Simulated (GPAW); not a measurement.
# Mo (Im-3m) in GPAW: further runs

Aim: see how the results for Mo move with the level of theory and the settings. Levels: r4SCAN, PBE, r2SCAN+D3(BJ), LDA+U, BLYP+D3(BJ). Tasks: equation of state, band structure.

Program: GPAW 26.7.0. These are calculated values, not measurements. Logs are shortened: lines on timing, memory, paths and dates and some standing lists are left out, and cuts for length are marked. The log counts tension as positive stress, the text compression.

## 1. The crystal as given

Symmetry: Im-3m, No. 229, cubic system. The conventional cell has a = 3.168 Å, b = 3.168 Å, c = 3.168 Å, α = 90.00°, β = 90.00°, γ = 90.00°. Mo (site symmetry m-3m) is surrounded by 8 Mo at 2.74 Å.

## 2. Equation of state, r4SCAN

run.py

```python
from ase.eos import EquationOfState
from ase.io import Trajectory
from ase.spacegroup import crystal
from ase.units import GPa
from gpaw import GPAW, PW

# Mo 2a
atoms = crystal(['Mo'],
                basis=[[0.0, 0.0, 0.0]],
                spacegroup=229, setting=1,  # Im-3m
                cellpar=[3.16761794, 3.16761794, 3.16761794, 90.0, 90.0, 90.0],
                primitive_cell=True)

traj = Trajectory('eos.traj', 'w')
volumes, energies = [], []
for x in [0.94, 0.96, 0.98, 1.0, 1.02, 1.04, 1.06]:
    a = atoms.copy()
    a.set_cell(atoms.cell * x**(1 / 3), scale_atoms=True)
    calc = GPAW(mode=PW(600),
                xc='MGGA_X_R4SCAN+MGGA_C_R2SCAN',
                kpts={'size': (9, 9, 9), 'gamma': True},
                occupations={'name': 'fermi-dirac', 'width': 0.05},
                nbands=16,
                convergence={'density': 1e-05, 'energy': 1e-05},
                maxiter=150,
                txt=f'eos-{x:.2f}.txt')
    a.calc = calc
    energies.append(a.get_potential_energy(force_consistent=True))
    volumes.append(a.get_volume())
    p = -a.get_stress()[:3].mean() / GPa
    calc.write(f'eos-{x:.2f}.gpw')
    traj.write(a)
    print(f'{x:.2f} {volumes[-1]:10.4f} A^3 {energies[-1]:14.6f} eV {p:9.3f} GPa', flush=True)

v0, e0, B = EquationOfState(volumes, energies, eos='birchmurnaghan').fit()
print(f'V0 = {v0:.4f} A^3, E0 = {e0:.6f} eV, B0 = {B / GPa:.2f} GPa')
```

Potentials or basis: GPAW PAW data sets (gpaw-data 1.2.1), pw.

The run is started by

```bash
$ OMP_NUM_THREADS=1 python run.py
```

The log of the run:

```text
__  _  _
 | _ |_)|_||  |
 |__||  | ||/\| - 26.7.0

Input parameters:
  mode=PW(ecut=600.0),
  convergence={'density': 1e-05, 'energy': 1e-05},
  kpts=MonkhorstPack(size=(9, 9, 9), gamma=True),
  maxiter=150,
  nbands=16,
  occupations=Occupations(name='fermi-dirac', width=0.05),
  xc=XC(name='MGGA_X_R4SCAN+MGGA_C_R2SCAN')

Diagonalizing LCAO Hamiltonian
Converting LCAO to pw mode

       Mo

Atoms  # Å, Bohr magnetons
|   | symbol |        x |        y |        z |    initial magnetic moments |
|---|--------|----------|----------|----------|-----------------------------|
| 0 |     Mo | 0.000000 | 0.000000 | 0.000000 | ( 0.0000,  0.0000,  0.0000) |

Unit cell  # Å
| periodic |         x |         y |         z |  lengths |     angles |
|----------|-----------|-----------|-----------|----------|------------|
|      yes | -1.551477 |  1.551477 |  1.551477 | 2.687237 | 109.471221 |
|      yes |  1.551477 | -1.551477 |  1.551477 | 2.687237 | 109.471221 |
|      yes |  1.551477 |  1.551477 | -1.551477 | 2.687237 | 109.471221 |

Number of symmetries: 48
Symmetry operations  # r_c * U_cc + t_c -> r_c
|    | kind |            matrix            |
|----|------|------------------------------|
|  0 |  σ   |  1, 1, 1,  0, 0,-1,  0,-1, 0 |
|  1 |  C4  |  1, 1, 1,  0, 0,-1, -1, 0, 0 |
|  2 |  C2  |  1, 1, 1,  0,-1, 0,  0, 0,-1 |
|  3 |  S6  |  1, 1, 1,  0,-1, 0, -1, 0, 0 |
|  4 |  S6  |  1, 1, 1, -1, 0, 0,  0, 0,-1 |
|  5 |  C4  |  1, 1, 1, -1, 0, 0,  0,-1, 0 |
|  6 |  E   |  1, 0, 0,  0, 1, 0,  0, 0, 1 |
|  7 |  σ   |  1, 0, 0,  0, 1, 0, -1,-1,-1 |
|  8 |  σ   |  1, 0, 0,  0, 0, 1,  0, 1, 0 |
|  9 |  C3  |  1, 0, 0,  0, 0, 1, -1,-1,-1 |
| 10 |  C3  |  1, 0, 0, -1,-1,-1,  0, 1, 0 |
| 11 |  σ   |  1, 0, 0, -1,-1,-1,  0, 0, 1 |
| 12 |  σ   |  0, 1, 0,  1, 0, 0,  0, 0, 1 |
| 13 |  C2  |  0, 1, 0,  1, 0, 0, -1,-1,-1 |
| 14 |  C3  |  0, 1, 0,  0, 0, 1,  1, 0, 0 |
| 15 |  S4  |  0, 1, 0,  0, 0, 1, -1,-1,-1 |
| 16 |  S4  |  0, 1, 0, -1,-1,-1,  1, 0, 0 |
| 17 |  C3  |  0, 1, 0, -1,-1,-1,  0, 0, 1 |
| 18 |  C3  |  0, 0, 1,  1, 0, 0,  0, 1, 0 |
| 19 |  S4  |  0, 0, 1,  1, 0, 0, -1,-1,-1 |
| 20 |  σ   |  0, 0, 1,  0, 1, 0,  1, 0, 0 |
| 21 |  C3  |  0, 0, 1,  0, 1, 0, -1,-1,-1 |
| 22 |  C2  |  0, 0, 1, -1,-1,-1,  1, 0, 0 |
| 23 |  S4  |  0, 0, 1, -1,-1,-1,  0, 1, 0 |
| 24 |  C4  |  0, 0,-1,  1, 1, 1,  0,-1, 0 |
| 25 |  σ   |  0, 0,-1,  1, 1, 1, -1, 0, 0 |
| 26 |  S6  |  0, 0,-1,  0,-1, 0,  1, 1, 1 |
| 27 |  C2  |  0, 0,-1,  0,-1, 0, -1, 0, 0 |
| 28 |  C4  |  0, 0,-1, -1, 0, 0,  1, 1, 1 |
| 29 |  S6  |  0, 0,-1, -1, 0, 0,  0,-1, 0 |
| 30 |  S6  |  0,-1, 0,  1, 1, 1,  0, 0,-1 |
| 31 |  C4  |  0,-1, 0,  1, 1, 1, -1, 0, 0 |
| 32 |  C4  |  0,-1, 0,  0, 0,-1,  1, 1, 1 |
| 33 |  S6  |  0,-1, 0,  0, 0,-1, -1, 0, 0 |
| 34 |  σ   |  0,-1, 0, -1, 0, 0,  1, 1, 1 |
| 35 |  C2  |  0,-1, 0, -1, 0, 0,  0, 0,-1 |
| 36 |  C2  | -1, 0, 0,  1, 1, 1,  0, 0,-1 |
| 37 |  S6  | -1, 0, 0,  1, 1, 1,  0,-1, 0 |
| 38 |  S6  | -1, 0, 0,  0, 0,-1,  1, 1, 1 |
| 39 |  C2  | -1, 0, 0,  0, 0,-1,  0,-1, 0 |
| 40 |  C2  | -1, 0, 0,  0,-1, 0,  1, 1, 1 |
| 41 |  i   | -1, 0, 0,  0,-1, 0,  0, 0,-1 |
| 42 |  S4  | -1,-1,-1,  1, 0, 0,  0, 1, 0 |
| 43 |  C3  | -1,-1,-1,  1, 0, 0,  0, 0, 1 |
| 44 |  C3  | -1,-1,-1,  0, 1, 0,  1, 0, 0 |
| 45 |  σ   | -1,-1,-1,  0, 1, 0,  0, 0, 1 |
| 46 |  S4  | -1,-1,-1,  0, 0, 1,  1, 0, 0 |
| 47 |  C2  | -1,-1,-1,  0, 0, 1,  0, 1, 0 |

BZ-sampling:
  Number of BZ points: 729
  Number of IBZ points: 35

  Monkhorst-Pack size: [9, 9, 9]
  Monkhorst-Pack shift: [0, 0, 0]

K-points  # in reciprocal-cell coordinates
|     |                                coordinates |     weight |
|-----|--------------------------------------------|------------|
|   0 | (  0.00000000,   0.00000000,   0.00000000) | 0.00137174 |
|   1 | (  0.11111111,   0.00000000,   0.00000000) | 0.01646091 |
|   2 | (  0.11111111,   0.11111111,  -0.11111111) | 0.00823045 |
|   3 | (  0.22222222,   0.00000000,  -0.11111111) | 0.03292181 |
|   4 | (  0.22222222,   0.00000000,   0.00000000) | 0.01646091 |
|   5 | (  0.22222222,   0.11111111,  -0.11111111) | 0.03292181 |
|   6 | (  0.22222222,   0.22222222,  -0.22222222) | 0.00823045 |
|   7 | (  0.33333333,  -0.11111111,  -0.11111111) | 0.01097394 |
|   8 | (  0.33333333,   0.00000000,  -0.11111111) | 0.06584362 |
|   9 | (  0.33333333,   0.00000000,   0.00000000) | 0.01646091 |
| ... |                                            |            |
|  34 | (  0.44444444,   0.44444444,   0.44444444) | 0.01097394 |

Plane wave coefficients: 531
Cutoff: 600.0 eV

Spin-components: 1 (collinear spins)
Bands:           16
Projectors:      6
Spin-degeneracy: 2
Datatype:        complex128

Parallelization:
  kpt:    1
  domain: 1
  band:   1

Density:
  Valence electrons: 14.0
  Components: 1
  Grid points: [16 16 16]
  Charge: 0.0  # |e|

Potential:
  Grid points: [16 16 16]

species:
  Mo:
    name:    Molybdenum
    Z:       42.0
    valence: 14
    core:    28
    charge:  0.0  # [|e|]
    compensation charges:
      type: gauss
      rc: 0.38  # [Å]
      lmax: 2
    cutoffs:
      filter: 2.16  # [Å]
      core: 1.42  # [Å]
    projectors
    | kind |    occ | energy [eV] | rcut [Å] |
    |------|--------|-------------|----------|
    |   4s |  2.000 |     -64.307 |    1.238 |
    |   5s |  1.000 |      -4.084 |    1.238 |
    |   4p |  6.000 |     -38.491 |    1.296 |
    |   5p |  0.000 |      -1.044 |    1.296 |
    |   4d |  5.000 |      -3.754 |    1.296 |
    |    d |        |      23.458 |    1.296 |

    Using partial waves for Mo as LCAO basis

Reference energy: -110134.072632  # eV

eigensolver:
  PPCG
  Converge bands: occupied
  niter=2

density mixing:
  MSR1-Mixer
  Pratt-step length: 0.05
  Maximum mixing coefficient: 0.75
  Old densities: 10
  SVD Regularization: 0.005
  Good broyden scale: 1.0
  Trust region scale: 1.0
  Backstep threshold: 4.0
  History deletion threshold: 6.0
  Fourier metric: weight=20.0, sigma=0.015

occupation numbers:
  Fermi-Dirac:
    width: 0.0500  # eV

poisson solver:
  ecut: 4800.0  # eV

xc functional:
  name: MGGA_X_R4SCAN+MGGA_C_R2SCAN with 2 nearest neighbor stencil

convergence criteria:
[... 6 lines left out ...]
|iter     | |      energy | eigst |  dens |
|---------|-|-------------|-------|-------|
|iter:   1| |  -32.907550 | +0.36 |       |
|iter:   2| |  -28.406918 | -1.51 | -1.00 |
|iter:   3| |  -27.917925 | -1.39 | -1.07 |
|iter:   4| |  -27.916907 | -1.41 | -1.41 |
|iter:   5| |  -27.952710 | -1.49 | -1.84 |
|iter:   6| |  -27.948532 | -2.16 | -2.46 |
|iter:   7| |  -27.947248 | -2.46 | -2.66 |
|iter:   8| |  -27.946627 | -2.74 | -3.17 |
|iter:   9| |  -27.946323 | -3.11 | -3.33 |
|iter:  10| |  -27.946204 | -3.45 | -3.83 |
|iter:  11| |  -27.946140 | -3.79 | -3.80 |
|iter:  12| |  -27.946108c| -4.14 | -4.23 |
|iter:  13| |  -27.946097c| -4.49 | -4.25 |
|iter:  14| |  -27.946088c| -4.83 | -4.60 |
|iter:  15| |  -27.946087c| -5.16 | -4.57 |
|iter:  16| |  -27.946084c| -5.50 | -5.02c|
|iter:  17| |  -27.946084c| -5.83 | -4.85 |
|iter:  18| |  -27.946084c| -6.17 | -5.49c|
|iter:  19| |  -27.946084c| -6.49 | -5.11c|
|iter:  20| |  -27.946084c| -6.83 | -6.26c|
|iter:  21| |  -27.946084c| -7.19 | -5.34c|
|iter:  22| |  -27.946084c| -7.54c| -5.91c|

Converged in 22 steps
Energy contributions relative to reference atoms: (reference = -110134.072632)

Energy contributions:
  Kinetic:         -14.385498
  Coulomb:           9.385991
  Zero:             -0.234830
  External:          0.000000
  Xc:              -22.708990
  Entropy:          -0.005513
  Spinorbit:         0.000000
  ----------------------------
  Free energy:     -27.948840
  Extrapolated:    -27.946084

dipole moment: (-5.816962, -5.816962, -5.816962)  # |e|*Ang

Fermi level: 14.184
Eigenvalues  # (at kpt = [0.000, 0.000, 0.000])
| band index |      eig [eV] | occ [0-2] |
|------------|---------------|-----------|
|          0 |       -49.084 |     2.000 |
|          1 |       -21.460 |     2.000 |
|          2 |       -21.460 |     2.000 |
|          3 |       -21.460 |     2.000 |
|          4 |         6.358 |     2.000 |
|          5 |        12.715 |     2.000 |
|          6 |        12.715 |     2.000 |
|          7 |        12.715 |     2.000 |
|          8 |        16.173 |     0.000 |
|          9 |        16.173 |     0.000 |
|         10 |        30.366 |     0.000 |
|         11 |        30.366 |     0.000 |
|         12 |        30.366 |     0.000 |
|         13 |        42.363 |     0.000 |
|         14 |        42.363 |     0.000 |
|         15 |        47.222 |     0.000 |

No gap
No difference between direct/indirect transitions

Stress tensor  # eV/Ang^3
|         x |         y |         z |
|-----------|-----------|-----------|
| -0.078044 | -0.000000 | -0.000000 |
| -0.000000 | -0.078044 |  0.000000 |
| -0.000000 |  0.000000 | -0.078044 |

# Writing to eos-0.94.gpw (mode='')
```

Wall time 2.4 min (1 thread of Intel Xeon 6975P-C (Granite Rapids), shared host); peak memory 0.72 GiB.

Results:

```yaml
Equilibrium_volume: "15.57 Å³/atom (rough: see the caveat)"
Bulk_modulus: 275 GPa (rough)
```

Energy against volume, from the lowest point:
```csv
volume (Å³/atom),energy (meV/atom)
14.938,24.02
15.256,5.78
15.574,0.00
15.892,5.36
16.209,20.70
16.527,44.90
16.845,77.03
```

Caveat: the PAW data sets were made with another functional, which shifts forces and pressure a little.

## 3. Equation of state, PBE

Edit run.py of step 2 so:

```diff
@@ -4,3 +4,5 @@
 from ase.units import GPa
-from gpaw import GPAW, PW
+from gpaw import GPAW, PW, setup_paths
+
+setup_paths.insert(0, '.')
 
@@ -19,3 +21,3 @@
     calc = GPAW(mode=PW(600),
-                xc='MGGA_X_R4SCAN+MGGA_C_R2SCAN',
+                xc='PBE',
                 kpts={'size': (9, 9, 9), 'gamma': True},
```

Potentials or basis: PAW data sets generated in the run's folder for this functional, pw.

The run is started by

```bash
$ gpaw-setup -f PBE Mo
$ OMP_NUM_THREADS=1 python run.py
```

Wall time 22 s (1 thread of Intel Xeon 6975P-C (Granite Rapids), shared host); peak memory 0.17 GiB.

It converged, with:

```
Equilibrium volume                      : 15.75 Å³/atom
Bulk modulus                            : 260 GPa
Pressure derivative of the bulk modulus : 4.4
```

Energy against volume, from the lowest point:
| volume (Å³/atom) | energy (meV/atom) |
| --- | --- |
| 14.938 | 35.96 |
| 15.256 | 12.08 |
| 15.574 | 0.51 |
| 15.892 | 0.00 |
| 16.209 | 9.43 |
| 16.527 | 27.75 |
| 16.845 | 54.04 |

[end of part 1 of 2]
